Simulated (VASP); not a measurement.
The system is TiS3.

```
Ti S
1.0
     4.94760    0.00000    0.00000
     0.00000    3.37870    0.00000
    -1.15954    0.00000    8.67071
Ti S
2 6
Direct
  0.71280 0.75000 0.84900
  0.28720 0.25000 0.15100
  0.11170 0.75000 0.32700
  0.88830 0.25000 0.67300
  0.23990 0.75000 0.94860
  0.76010 0.25000 0.05140
  0.53860 0.75000 0.32360
  0.46140 0.25000 0.67640
```

Base run:

```yaml
Program: VASP 6.6.1
Functional: LDA
Potentials_or_basis: VASP PAW LDA potentials, release 64 (Ti_sv, S)
Cutoff: 520 eV
k_mesh: 5 × 6 × 3
Occupations: fermi-dirac, width 0.05 eV
Spin: no spin polarisation
Hubbard_terms: Ti d U = 2 eV
```

Its results: band gap on the k mesh 0.37 eV, indirect (least direct gap 0.39 eV); pressure -3.9 GPa; largest force 1.209 eV/Å.

Question: The run is repeated on the same cell with these changes: hubbard terms from Ti d U = 2 eV to none. What comes out?

Answer: Band gap on the k mesh 0.20 eV, indirect (least direct gap 0.22 eV); pressure -5.7 GPa; largest force 1.324 eV/Å.

The U term pushes filled and empty states of the shell apart.

Caveats: an odd mesh through Γ misses points on the zone boundary, where band edges often lie; forces of over 1 eV/Å show positions far from the minimum, so gaps and moduli don't describe the material at rest.

Wall times with 8 atoms in the input: LDA+U single point, 3.5 min; LDA single point, 3.9 min. They ran on one MPI rank of Intel Xeon 6975P-C (Granite Rapids). Launch command: `mpirun -np 1 vasp_std > vasp.out`. Each time covers all that its run computed. The hosts were shared, so the times are rough.
